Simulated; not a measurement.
**How fast does Ge move in Ti?**

These are results of DFT PBEsol, scalar-relativistic, plane waves, PAW, not measurements. (420 eV cutoff, 4×4×4 k-mesh, shifted by half a step, Gaussian smearing of 0.10 eV, no spin polarisation)

Host crystal, relaxed:

```
Ti
1.0
     2.90044    0.00000    0.00000
    -1.45022    2.51185    0.00000
     0.00000    0.00000    4.59099
Ti
2
Direct
  0.33333 0.66667 0.25000
  0.66667 0.33333 0.75000
```

In a supercell of 18 host sites, Ge trades places with a neighbouring Ti vacancy, moving 3.05 Å. Climbing-image nudged elastic band at fixed cell; the order of the saddle wasn't checked, and the small cell leaves errors of about a tenth of an eV.

```tsv
image	path (Å)	E − E(0) (eV)
0	0.00	0.000
1	0.56	0.452
2	1.12	1.243
3	1.68	1.576
4	2.24	1.243
5	2.80	0.452
6	3.35	0.000
```

Task: What are the barriers forward and back, and what attempt frequency does the shape suggest?

Result: Forward 1.58 eV, back 1.58 eV, the ends being level. For a sinusoidal profile E_b sin²(πx/l), with the Ge atom alone moving, ν = (1/l)√(E_b/2m) = 3.4×10¹² s⁻¹, within an order of magnitude of the customary 10¹³ s⁻¹; a true prefactor needs the vibrations at the minimum and at the saddle.

Task: With ν = 10¹³ s⁻¹, how often does the exchange happen at 300, 600 and 1000 K once atom and vacancy are neighbours, taking the host as solid throughout? Does that give the diffusivity?

Result: k = ν exp(−E_b/k_BT):
| T (K) | k (1/s) | wait (s) |
| --- | --- | --- |
| 300 | 3.3×10⁻¹⁴ | 3.0×10¹³ |
| 600 | 0.58 | 1.7 |
| 1000 | 1.1×10⁵ | 8.8×10⁻⁶ |

No. The atom can jump only when a vacancy is beside it, so where vacancies are thermal the activation energy of diffusion adds the vacancy's formation energy less any binding to Ge; where doping, quenching or off-stoichiometry fixes their number, it doesn't. And repeated exchanges only swap the two back and forth: Ge gets on when the vacancy moves round it by other jumps, which the correlation factor counts. An error of 0.1 eV in the barrier changes k by a factor of 48 at 300 K and 3.2 at 1000 K.

Cost: 1 run of about 78 core-minutes, on Arm Neoverse V1 (shared hosts).